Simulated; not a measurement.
A run of the program:

Contents of input.yaml:

```yaml
crystal:
  lattice:
    - [2.877, 0.0, 0.0]
    - [0.0, 2.877, 0.0]
    - [0.0, 0.0, 3.585]
  atoms:
    - { symbol: Pd, position: [0.5, 0.5, 0.5] }
    - { symbol: Mn, position: [0.0, 0.0, 0.0], spin: 4.0 }
hamiltonian:
  xc: rpbe
  pseudopotentials: { kind: paw }
magnetization:
  spin_polarized: true
kpoints:
  mp_grid: { grid: [9, 9, 8] }
  band_path:
    path:
      - [[0.0, 0.0, 0.0], [0.0, 0.5, 0.0], [0.5, 0.5, 0.0], [0.0, 0.0, 0.0], [0.0, 0.0, 0.5], [0.0, 0.5, 0.5], [0.5, 0.5, 0.5], [0.0, 0.0, 0.5]]
      - [[0.0, 0.5, 0.0], [0.0, 0.5, 0.5]]
      - [[0.5, 0.5, 0.0], [0.5, 0.5, 0.5]]
    npoints: 14
scf:
  occupations: { method: fermi_dirac, width: 0.05 }
  n_extra_bands: 6
output:
  forces: true
  stress: true
  eigenvalues: true
  fatbands: false
```

Potentials or basis: built-in PAW.

The run is started by

```console
$ dft run input.yaml --threads 2 --pin off --max-ram 5632MiB --backend cpu --events-out ev --progress --plain --runs-dir out
```

Hardware: 2 threads of AMD EPYC 9R45 96-Core Processor (Zen 5) (shared host).

**Question.** How long does it take, and how much memory?

**Answer.** Run time: 2.2 s on 2 threads of AMD EPYC 9R45 96-Core Processor (Zen 5), on a shared host, peak memory 0.44 GiB. Counts: scf iterations 11, plane waves 575, k points 75, bands 23.
